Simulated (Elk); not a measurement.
**Core levels of LuP**

```
CELL_PARAMETERS angstrom
0.00000 2.76186 2.76186
2.76186 0.00000 2.76186
2.76186 2.76186 0.00000
ATOMIC_POSITIONS crystal
Lu 0.00000 0.00000 0.00000
P 0.50000 0.50000 0.50000
```

Atom numbers follow the list: Lu1, P2.

Structure from Materials Project entry mp-10192 (possibly hypothetical), not relaxed further.

Method: DFT, PBE, all-electron APW+lo, Dirac cores, scalar-relativistic bands (Elk 11.2.3 with local patches).

The runs use a Γ-centred 10×10×10 k mesh, Fermi–Dirac smearing of 0.0544 eV, R·Kmax = 8 on the mean sphere radius, lmax = 10, no spin polarisation; Elk's stock basis has no local orbital for empty d or f shells, so empty levels can lie too high; no run of a second program bears this one out, and levels, gaps and moments can depend on Elk's basis and start.

Levels are Kohn–Sham eigenvalues in eV below the Fermi level. Cores are solved by the Dirac equation on point nuclei, without Breit or QED terms; the bands are scalar-relativistic. These are initial-state values: measured binding energies are usually larger (except deep s levels of the heaviest atoms), while splittings and shifts carry over better.

P2 (sphere radius 2.11 bohr, 13.17 e inside): 1s 2076.9, 2s 167.12, 2p1/2 118.20, 2p3/2 117.29

(1) List the core levels of Lu1.

(2) What are the spin–orbit splittings of the core shells of Lu1?

Shifts from these values (positive: deeper below the Fermi level) under changes of the run:

| change | Lu1 1s (eV) | Lu1 4d5/2 (eV) | P2 1s (eV) | P2 2p3/2 (eV) |
| --- | --- | --- | --- | --- |
| functional AM05 | -51.43 | -0.29 | -7.27 | -0.09 |
| volume scaled by 0.9405 | -0.22 | -0.20 | -0.07 | -0.03 |
| volume scaled by 1.03 | +0.11 | +0.10 | +0.04 | +0.02 |
| functional LDA | -55.03 | ? | ? | -0.10 |
| volume scaled by 1.06 | +0.21 | +0.20 | +0.07 | +0.03 |
| volume scaled by 0.97 | -0.11 | -0.10 | -0.04 | -0.02 |

(3) Fill in "P2 1s (eV)" for the row "functional LDA".

(4) What belongs in the row "functional LDA", column "Lu1 4d5/2 (eV)"?

Answers

(1) 1s 63160.3, 2s 10740.6, 2p1/2 10250.1, 2p3/2 9132.5, 3s 2430.2, 3p1/2 2213.5, 3p3/2 1975.07, 3d3/2 1607.79, 3d5/2 1555.75, 4s 479.74, 4p1/2 391.54, 4p3/2 337.29, 4d3/2 192.42, 4d5/2 182.52.

(2) 2p 1117.6 eV, 3p 238.4 eV, 3d 52.0 eV, 4p 54.2 eV, 4d 9.9 eV.

(3) -8.22.

(4) -0.34.

Run times: 7 timed runs behind this (inputs of 2 atoms) took 25 to 93 s of wall time each (median 29 s), on one thread of Arm Neoverse N1 (where recorded). Launch command of the longest: `OMP_NUM_THREADS=1 elk`. Some hosts were shared with other jobs.
